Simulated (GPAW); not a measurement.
Set up this calculation in GPAW 26.7.0, as an ASE script.

* Task: equation of state
* Functional: LDA
* Potentials or basis: the program's PAW data sets (release 1.2.1) made for this functional
* Cutoff: 600 eV
* Basis: pw
* k mesh: 5 × 5 × 5
* Occupations: fermi-dirac, width 0.05 eV
* Spin: no spin polarisation
* Maxiter: 150
* Eos scales: [0.94, 0.96, 0.98, 1.0, 1.02, 1.04, 1.06]

Mo3Ir:

```
Ir Mo
1.0
     5.00278    0.00000    0.00000
     0.00000    5.00278    0.00000
     0.00000    0.00000    5.00278
Ir Mo
2 6
Direct
  0.00000 0.00000 0.00000
  0.50000 0.50000 0.50000
  0.00000 0.50000 0.75000
  0.00000 0.50000 0.25000
  0.75000 0.00000 0.50000
  0.25000 0.00000 0.50000
  0.50000 0.75000 0.00000
  0.50000 0.25000 0.00000
```

The cell comes from a database or a generator and needn't be the stable form of this composition.

These files were run (other wordings do the same):

run.py

```python
from ase import Atoms
from ase.eos import EquationOfState
from ase.io import Trajectory
from ase.units import GPa
from gpaw import GPAW, PW

atoms = Atoms(['Ir', 'Ir', 'Mo', 'Mo', 'Mo', 'Mo', 'Mo', 'Mo'],
              cell=[[5.002782, 0.0, 0.0],
                    [0.0, 5.002782, 0.0],
                    [0.0, 0.0, 5.002782]],
              scaled_positions=[[0.0, 0.0, 0.0],
                                [0.5, 0.5, 0.5],
                                [0.0, 0.5, 0.75],
                                [0.0, 0.5, 0.25],
                                [0.75, 0.0, 0.5],
                                [0.25, 0.0, 0.5],
                                [0.5, 0.75, 0.0],
                                [0.5, 0.25, 0.0]],
              pbc=True)

traj = Trajectory('eos.traj', 'w')
volumes, energies = [], []
for x in [0.94, 0.96, 0.98, 1.0, 1.02, 1.04, 1.06]:
    a = atoms.copy()
    a.set_cell(atoms.cell * x**(1 / 3), scale_atoms=True)
    calc = GPAW(mode=PW(600),
                xc='LDA',
                kpts={'size': (5, 5, 5), 'gamma': True},
                occupations={'name': 'fermi-dirac', 'width': 0.05},
                nbands=96,
                convergence={'density': 1e-05, 'energy': 1e-05},
                maxiter=150,
                txt=f'eos-{x:.2f}.txt')
    a.calc = calc
    energies.append(a.get_potential_energy(force_consistent=True))
    volumes.append(a.get_volume())
    p = -a.get_stress()[:3].mean() / GPa
    calc.write(f'eos-{x:.2f}.gpw')
    traj.write(a)
    print(f'{x:.2f} {volumes[-1]:10.4f} A^3 {energies[-1]:14.6f} eV {p:9.3f} GPa', flush=True)

v0, e0, B = EquationOfState(volumes, energies, eos='birchmurnaghan').fit()
print(f'V0 = {v0:.4f} A^3, E0 = {e0:.6f} eV, B0 = {B / GPa:.2f} GPa')
```

Potentials or basis: the program's PAW data sets (release 1.2.1) made for this functional, pw.

Launch:

```bash
$ OMP_NUM_THREADS=1 python run.py
```

It gave:

| Item | Value |
| --- | --- |
| Equilibrium volume | 14.76 Å³/atom (rough: see the caveat) |
| Bulk modulus | 317 GPa (rough) |

Caveat: the minimum lies near or beyond the end of the volumes run.

Run time: 12 min on 1 thread of Arm Neoverse V2 (shared host), peak memory 0.61 GiB.
